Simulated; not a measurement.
LaSi3Ir:

```xyz
5
Lattice="-2.1390 2.1390 4.9150 2.1390 -2.1390 4.9150 2.1390 2.1390 -4.9150" Properties=species:S:1:pos:R:3 pbc="T T T"
Ir    0.0000    0.0000    6.4416
La    0.0000    0.0000    0.0000
Si    0.0000    0.0000    4.0421
Si    2.1390    0.0000    2.5705
Si    0.0000    2.1390    2.5705
```

```yaml
Program: an electronic-structure code
Task: relaxation of cell and atoms
Functional: PBE
Potentials_or_basis: built-in PAW
Cutoff: "420 eV (not typed: the program's choice for these potentials)"
k_mesh: 7 × 7 × 7
Occupations: fermi-dirac, width 0.05 eV
Spin: no spin polarisation
```

At the start: volume 17.99 Å³/atom.

**Question.** Where does the relaxation end?

**Answer.** It ends after 6 steps and the volume is 18.28 Å³/atom (+1.6 %); space group I4mm (No. 107, to 0.05 Å).

The path:
```
step  energy change (eV)  largest force (eV/Å)  volume (Å³)
   1              0.0000                0.4203        89.95
   2             -0.0130                0.1982        91.87
   3             -0.0169                0.0394        91.46
   4             -0.0172                0.0214        91.39
   5             -0.0172                0.0039        91.39
   6             -0.0175                0.0039        91.39
```

Final structure:
```
CELL_PARAMETERS angstrom
-2.14892 2.14892 4.94789
2.14892 -2.14892 4.94789
2.14892 2.14892 -4.94789
ATOMIC_POSITIONS crystal
Ir 0.65396 0.65396 0.00000
La 0.99820 0.99820 0.00000
Si 0.41215 0.41215 0.00000
Si 0.26260 0.76260 0.50000
Si 0.76260 0.26260 0.50000
```

Caveat: the plane-wave basis is chosen anew once the cell has moved, so the energies of steps on either side of that aren't comparable.

Cost: the PBE cell relaxation behind this (5 atoms in its input) took 64 s of wall time on 2 threads of Arm Neoverse N1, with a peak memory of 0.42 GiB. Command: `dft run input.yaml --threads 2 --pin off --max-ram 5632MiB --backend cpu --events-out ev --progress --plain --runs-dir out`. The host was shared, so the time is rough. The program was a development build.
